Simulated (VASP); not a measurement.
# Sr3SnO (Pm-3m) in VASP: a series of runs, part 2 of 2

VASP 6.6.1. Earlier steps stand in the parts before.

### 6 Relaxation of cell and atoms, PBE+D3(BJ)

INCAR

```
PREC = Accurate
ENCUT = 600
EDIFF = 1E-6
ISMEAR = -1
SIGMA = 0.05
LREAL = False
LASPH = True
NELM = 80
ALGO = Normal
ISIF = 3
LWAVE = False
LCHARG = False
GGA = PE
IVDW = 12
IBRION = 2
NSW = 60
EDIFFG = -0.01
```

KPOINTS

```
regular mesh
0
Gamma
  5 5 5
```

POSCAR

```
Sr3SnO
1.0
    5.1200000000      0.0000000000      0.0000000000
    0.0000000000      5.1200000000      0.0000000000
    0.0000000000      0.0000000000      5.1200000000
Sn Sr O
1 3 1
Direct
    0.0000000000      0.0000000000      0.0000000000
    0.5000000000      0.5000000000      0.0000000000
    0.5000000000      0.0000000000      0.5000000000
    0.0000000000      0.5000000000      0.5000000000
    0.5000000000      0.5000000000      0.5000000000
```

Potentials or basis: VASP PAW PBE potentials, release 64 (Sn_d, Sr_sv, O).

The run is started by

```bash
$ cat potpaw_PBE.64/Sn_d/POTCAR potpaw_PBE.64/Sr_sv/POTCAR potpaw_PBE.64/O/POTCAR > POTCAR
$ mpirun -np 1 vasp_std > vasp.out
```

OUTCAR:

```text
PREC = Accurate
   ENCUT = 600
   EDIFF = 1E-6
   ISMEAR = -1
   LREAL = False
   LASPH = True
   NELM = 80
   ISIF = 3
   GGA = PE
   IVDW = 12
   IBRION = 2
   NSW = 60
   EDIFFG = -0.01
 IVDW          = 12

 ion  position               nearest neighbor table
   1  0.000  0.000  0.000-   2 3.62   3 3.62   4 3.62   3 3.62   4 3.62   2 3.62   4 3.62   4 3.62
                             2 3.62   3 3.62   3 3.62   2 3.62
   2  0.500  0.500  0.000-   5 2.56   5 2.56   4 3.62   1 3.62   3 3.62   4 3.62   3 3.62   1 3.62
                             3 3.62   3 3.62   1 3.62   4 3.62   4 3.62   1 3.62
   3  0.500  0.000  0.500-   5 2.56   5 2.56   4 3.62   1 3.62   1 3.62   2 3.62   2 3.62   4 3.62
                             2 3.62   2 3.62   1 3.62   4 3.62   1 3.62   4 3.62
   4  0.000  0.500  0.500-   5 2.56   5 2.56   3 3.62   1 3.62   1 3.62   2 3.62   1 3.62   3 3.62
                             1 3.62   2 3.62   3 3.62   2 3.62   2 3.62   3 3.62
   5  0.500  0.500  0.500-   2 2.56   3 2.56   4 2.56   2 2.56   3 2.56   4 2.56

  LATTYP: Found a simple cubic cell.
 ALAT       =     5.1200000000

  Lattice vectors:

 A1 = (   5.1200000000,   0.0000000000,   0.0000000000)
 A2 = (   0.0000000000,   5.1200000000,   0.0000000000)
[... 227 lines left out ...]
 fundamental gap:      0.2718495005
 Fermi energy:         4.4908035004

 k-point     1 :       0.0000    0.0000    0.0000
  band No.  band energies     occupation
      1     -31.4711      2.00000
      2     -31.3426      2.00000
      3     -31.3426      2.00000
      4     -16.0044      2.00000
      5     -16.0044      2.00000
      6     -16.0044      2.00000
[... 319 lines left out ...]
     29       7.1223      0.00000
     30       7.1223      0.00000

------------------------ aborting loop because EDIFF is reached ----------------------------------------

 Edisp (eV)   -1.43056

 E8    (eV) :    -0.7344

  FORCE on cell =-STRESS in cart. coord.  units (eV):
  Direction    XX          YY          ZZ          XY          YZ          ZX
  --------------------------------------------------------------------------------------
  -------------------------------------------------------------------------------------
  Total       0.01331     0.01331     0.01331     0.00000    -0.00000     0.00000
  in kB       0.15931     0.15931     0.15931     0.00000    -0.00000     0.00000
  external pressure =        0.16 kB  Pullay stress =        0.00 kB

 VOLUME and BASIS-vectors are now :
 -----------------------------------------------------------------------------
  energy-cutoff  :      600.00
  volume of cell :      133.85
      direct lattice vectors                 reciprocal lattice vectors
     5.115295584  0.000000000  0.000000000     0.195492124  0.000000000  0.000000000
     0.000000000  5.115295584  0.000000000    -0.000000000  0.195492124 -0.000000000
    -0.000000000  0.000000000  5.115295584    -0.000000000  0.000000000  0.195492124

 POSITION                                       TOTAL-FORCE (eV/Angst)
 -----------------------------------------------------------------------------------
      0.00000      0.00000      0.00000         0.000000      0.000000      0.000000
      2.55765      2.55765      0.00000         0.000000      0.000000      0.000000
      2.55765      0.00000      2.55765        -0.000000      0.000000      0.000000
     -0.00000      2.55765      2.55765        -0.000000      0.000000      0.000000
      2.55765      2.55765      2.55765        -0.000000      0.000000      0.000000
 -----------------------------------------------------------------------------------
    total drift:                                0.000000     -0.000000     -0.000000

  FREE ENERGIE OF THE ION-ELECTRON SYSTEM (eV)
  ---------------------------------------------------
  free  energy   TOTEN  =       -22.6540334459 eV

  energy  without entropy=      -22.6514259635  energy(sigma->0) =      -22.65272970

 reached required accuracy - stopping structural energy minimisation
```

CONTCAR:

```text
Sr3SnO
   1.00000000000000
     5.1152955835318110    0.0000000000000000    0.0000000000000000
     0.0000000000000000    5.1152955835318110    0.0000000000000000
    -0.0000000000000000    0.0000000000000000    5.1152955835318110
  Sn              Sr              O
     1     3     1
Direct
     0.0000000000000000    0.0000000000000000    0.0000000000000000
     0.5000000000000000    0.5000000000000000    0.0000000000000000
     0.5000000000000000    0.0000000000000000    0.5000000000000000
     0.0000000000000000    0.5000000000000000    0.5000000000000000
     0.5000000000000000    0.5000000000000000    0.5000000000000000

  0.00000000E+00  0.00000000E+00  0.00000000E+00
  0.00000000E+00  0.00000000E+00  0.00000000E+00
  0.00000000E+00  0.00000000E+00  0.00000000E+00
  0.00000000E+00  0.00000000E+00  0.00000000E+00
  0.00000000E+00  0.00000000E+00  0.00000000E+00
```

Results:

```
Free energy                            : -22.6540 eV
Relaxed volume                         : 26.77 Å³/atom
Relaxed cell                           : a = 5.115 Å, b = 5.115 Å, c = 5.115 Å, α = 90.00°, β = 90.00°, γ = 90.00°
Space group after relaxing (to 0.05 Å) : Pm-3m (No. 221)
Energy gained by relaxing              : 0.0 meV/atom
Ionic steps                            : 2
Pressure after relaxing                : 0.0 GPa
Band gap on the k mesh                 : none (metal or under the smearing width)
Dispersion energy per atom             : -0.286 eV
```

Step by step:
```tsv
step	energy change (eV)	largest force (eV/Å)	pressure (GPa)	volume (Å³)
1	0.0000	0.0000	-0.11	134.22
2	-0.0001	0.0000	0.02	133.85
```

Final structure:
```
Sn Sr O
1.0
     5.11530    0.00000    0.00000
     0.00000    5.11530    0.00000
     0.00000    0.00000    5.11530
Sn Sr O
1 3 1
Direct
  0.00000 0.00000 0.00000
  0.50000 0.50000 0.00000
  0.50000 0.00000 0.50000
  0.00000 0.50000 0.50000
  0.50000 0.50000 0.50000
```

Caveat: pairwise dispersion overbinds metals, which lowers pressure and volume.

### 7 Summary

| task | level | cell | cutoff (eV) | smearing | gap on the mesh (eV) | pressure (GPa) | relaxed volume (Å³/atom) |
| --- | --- | --- | --- | --- | --- | --- | --- |
| relaxation of cell and atoms | revPBE | relaxed | 600 | fermi-dirac 0.05 eV | none | 0.0 | 28.62 |
| relaxation of cell and atoms | BLYP | relaxed | 600 | fermi-dirac 0.05 eV | none | 0.0 | 28.80 |
| single point | PBE | as given | 520 | gaussian 0.014 eV | none | 1.6 | - |
| relaxation of cell and atoms | PBE+D3 | relaxed | 600 | fermi-dirac 0.05 eV | none | 0.0 | 26.96 |
| relaxation of cell and atoms | PBE+D3(BJ) | relaxed | 600 | fermi-dirac 0.05 eV | none | 0.0 | 26.77 |

Alike in all rows: potentials or basis VASP PAW PBE potentials, release 64 (Sn_d, Sr_sv, O); no spin polarisation; k mesh 5 × 5 × 5.

Caveats: the PAW data sets were made with another functional, which shifts forces and pressure a little (some runs); pairwise dispersion overbinds metals, which lowers pressure and volume (some runs).

Total energies depend on the potentials used, so only differences within one code and one set of settings carry meaning.
